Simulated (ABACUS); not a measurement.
**TiRu under changes of volume**

One of the cells (14.425 Å³/atom); the others are scaled copies at fixed shape and fractional positions:

```xyz
2
Lattice="3.0670 0.0000 0.0000 0.0000 3.0670 0.0000 0.0000 0.0000 3.0670" Properties=species:S:1:pos:R:3 pbc="T T T"
Ru    0.0000    0.0000    0.0000
Ti    1.5335    1.5335    1.5335
```

| Item | Value |
| --- | --- |
| Program | ABACUS 3.10.1 |
| Functional | PBE |
| Potentials or basis | PseudoDojo NC SR 0.4.1 PBE standard |
| Cutoff | 1361 eV |
| Density cutoff | 5442 eV |
| Basis | TZDP LCAO (the cutoffs set its grid) |
| k mesh | 9 × 9 × 9 |
| Occupations | fermi-dirac, width 0.05 eV |
| Spin | no spin polarisation |

```csv
volume (Å³/atom),energy over the lowest point (meV/atom),pressure (GPa)
13.559,?,?
13.848,32.95,13.8
14.136,13.06,8.4
14.425,2.30,3.5
14.713,0.00,-0.9
15.002,5.25,-4.8
15.290,17.15,-8.3
```

Task: What does the run at 13.559 Å³/atom give?

Result: Energy over the lowest point 63.21 meV/atom; pressure 19.8 GPa.

Worked out: A Birch-Murnaghan fit of order 3 (a polynomial in V^(-2/3)) to the other rows has its minimum at 14.65 Å³/atom with B0 = V·E''(V) = 217 GPa and B' = 4.4. It gives 63.32 meV/atom at 13.559 Å³/atom, against the run's 63.21, and -dE/dV = 19.9 GPa, against 19.8.

Energies are extrapolated to zero smearing.

Caveats: the atomic orbitals were generated for these runs and aren't a published set; the basis of atomic orbitals isn't converged, which shifts pressures, moduli and gaps.

Run times: 7 timed runs behind this (PBE equation of state; inputs of 2 atoms) needed 8.8 to 11 s of wall time each (median 9.9 s), on 4 MPI ranks of AMD EPYC 7B13 (Zen 3). Launch command: `OMP_NUM_THREADS=1 mpirun -np 4 abacus > log`. The hosts were shared with other jobs.
